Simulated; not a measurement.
Runs of the program on MgS (Niningerite). The structure is cubic, space group Fm-3m (No. 225). Conventional cell: a = 5.203 Å, b = 5.203 Å, c = 5.203 Å, α = 90.00°, β = 90.00°, γ = 90.00°. S (site symmetry m-3m) is surrounded by 6 Mg at 2.60 Å. Mg (site symmetry m-3m) has 6 S at 2.60 Å as nearest neighbours.

| task | level | potentials or basis | k mesh | cutoff (eV) | smearing | basis error allowed | gap on the mesh (eV) | pressure (GPa) | V0 of scaled cells (Å³/atom) | B0 (GPa) |
| --- | --- | --- | --- | --- | --- | --- | --- | --- | --- | --- |
| single point | PBEsol | all-electron PAW datasets made for the crystal | 6 × 6 × 6 | 200 | fermi-dirac 0.05 eV | - | 2.70 | -0.9 | - | - |
| phonons | PBEsol | all-electron LAPW, scalar-relativistic | 9 × 9 × 9 | 196 | fermi-dirac 0.05 eV | 0.001 eV/atom | 2.83 | - | - | - |
| equation of state | LDA | all-electron LAPW, scalar-relativistic | 9 × 9 × 9 | - | fermi-dirac 0.05 eV | 0.001 eV/atom | - | - | 16.87 | (a) |
| dielectric tensor | PBEsol | all-electron PAW datasets made for the crystal | 9 × 9 × 9 | 220 | fixed | - | 2.83 | - | - | - |
| band structure | PBE | all-electron LAPW, scalar-relativistic | 9 × 9 × 9 | 184 | fermi-dirac 0.05 eV | 0.001 eV/atom | (c) | (b) | - | - |
| equation of state | PBEsol | all-electron LAPW, scalar-relativistic | 9 × 9 × 9 | - | fermi-dirac 0.05 eV | 0.001 eV/atom | - | - | 17.39 | 78 |
| band structure | r2SCAN | all-electron LAPW, scalar-relativistic | 9 × 9 × 9 | 184 | fermi-dirac 0.05 eV | 0.001 eV/atom | 3.59 | 0.0 | - | - |
| single point | HSE06 | all-electron PAW datasets made for the crystal | 6 × 6 × 6 | 220 | fermi-dirac 0.05 eV | - | (d) | - | - | - |

Alike in all rows: no spin polarisation; cell as given.

Question: Fill in the values left out.

Answer: (a) 83; (b) 1.2; (c) 2.92; (d) 3.80.

Caveats: an odd mesh through Γ misses points on the zone boundary, where band edges often lie (some runs); the mesh misses the band edges, which the band path finds closer together (some runs).

Not every run made on this cell is shown here.

Run times: 8 timed runs behind this needed 1.2 to 41 s of wall time each (median 8.8 s), on 1 to 2 threads of various AMD EPYC and Arm Neoverse processors. Of these: PBEsol single point (2 atoms), 1.2 s on 2 threads; PBE band structure (2 atoms), 6.9 s on one thread; r2SCAN band structure (2 atoms), 8.3 s on one thread; LDA equation of state (2 atoms), 9 s on one thread; PBEsol phonon run, 21 s on one thread; HSE06 single point (2 atoms), 41 s on one thread. Each time covers all that its run computed. The hosts were shared, so the times are rough. The program was a development build.
